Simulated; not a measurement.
Crystal: MnS.

```
Mn S
1.0
     0.00000    2.47346    2.47346
     2.47346    0.00000    2.47346
     2.47346    2.47346    0.00000
Mn S
1 1
Direct
  0.00000 0.00000 0.00000
  0.75000 0.75000 0.75000
```

The cell is a database's computed one.

Base run:

| Property | Result |
| --- | --- |
| Program | unnamed code |
| Functional | PBEsol |
| Potentials or basis | all-electron LAPW, scalar-relativistic |
| Cutoff | 344 eV (chosen from the basis error) |
| Basis error allowed | 0.001 eV/atom |
| k mesh | 9 × 9 × 9 |
| Occupations | fermi-dirac, width 0.05 eV |
| Spin | collinear spin, ferromagnetic start |
| Starting moments | [4.0, 0.0] μB |
| Hubbard terms | Mn d U = 8 eV |

Its results: band gap on the k mesh none (metal or under the smearing width); pressure 68.0 GPa; net moment 4.97 μB per cell; site moments Mn +4.40; S +0.08 μB.

Problem. The run is repeated on the same cell with these changes: hubbard terms from Mn d U = 8 eV to Mn d U = 6 eV. What comes out?

Solution. Band gap on the k mesh none (metal or under the smearing width); pressure 61.9 GPa; net moment 4.88 μB per cell; site moments Mn +4.30; S +0.09 μB.

Caveats: the magnetic state may not be the lowest; the pressure on the cell as given is tens of GPa; U is the effective U less J, on atomic orbitals that reach past the spheres; a cell with one magnetic atom can't hold antiferromagnetic order, which such compounds often take.

Two timed runs behind this (inputs of 2 atoms) took 17 s of wall time each, on 2 threads of Arm Neoverse V2. Launch command: `dft run input.yaml --threads 2 --pin off --max-ram 6144MiB --backend cpu --events-out ev --progress --plain --runs-dir out`. The hosts were shared with other jobs. The program was a development build.
